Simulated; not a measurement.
**KF: a single-point run**

The task is a single-point run on KF. The structure is shown as the input types it.

Method: density functional or hybrid calculation with the settings of its input, plane waves (as first typed).

2 further runs of the same task are left out: 1 for a known fault of the program, 1 that didn't finish.

## Step 1: The structure to begin with

The structure is cubic, space group Fm-3m (No. 225). Conventional cell: a = 5.318 Å, b = 5.318 Å, c = 5.318 Å, α = 90.00°, β = 90.00°, γ = 90.00°. Around K (site symmetry m-3m) lie 6 F at 2.66 Å. F (site symmetry m-3m) has 6 K at 2.66 Å as nearest neighbours.

Structure file:

```xyz
2
Lattice="0.0000 2.6590 2.6590 2.6590 0.0000 2.6590 2.6590 2.6590 0.0000" Properties=species:S:1:pos:R:3 pbc="T T T"
K     0.0000    0.0000    0.0000
F     2.6590    2.6590    2.6590
```

## Step 2: Running it

Contents of input.yaml:

```yaml
crystal:
  lattice:
    - [0.0, 2.6589566634, 2.6589566634]
    - [2.6589566634, 0.0, 2.6589566634]
    - [2.6589566634, 2.6589566634, 0.0]
  atoms:
    - { symbol: K, position: [0.0, 0.0, 0.0] }
    - { symbol: F, position: [0.5, 0.5, 0.5] }
kpoints:
  mp_grid: { grid: [6, 6, 6] }
hamiltonian:
  xc: r2scan
scf:
  occupations: { method: fixed }
  n_extra_bands: 4
  max_iter: 83
output:
  forces: true
  stress: true
  eigenvalues: true
basis:
  ecutwfc: 80
```

The run is started by

```
> dft run input.yaml --threads 4 --pin off --max-ram 3686MiB --backend cpu --events-out ev --progress --plain --runs-dir out
```

Q: Will this input give a usable result? If not, why, and what should change?

The run converged and reported no error, with warnings (cutoff below recommended, metallic iterate). Its log warns: «basis.ecutwfc = 80 eV is below the records' recommended 500 eV ...»

In the input, basis.ecutwfc is 80. With so few plane waves the basis is incomplete by a wide margin. The potentials' recommended cutoff is 500 eV.

To check: delete basis.ecutwfc (the default then holds).

Cost: of two timed runs behind this (inputs of 2 atoms), the shorter took 0.5 s of wall time and the longer 1.2 s, on 4 threads (processor not recorded). Of these: r2SCAN single point, 1.2 s. The program was a development build.
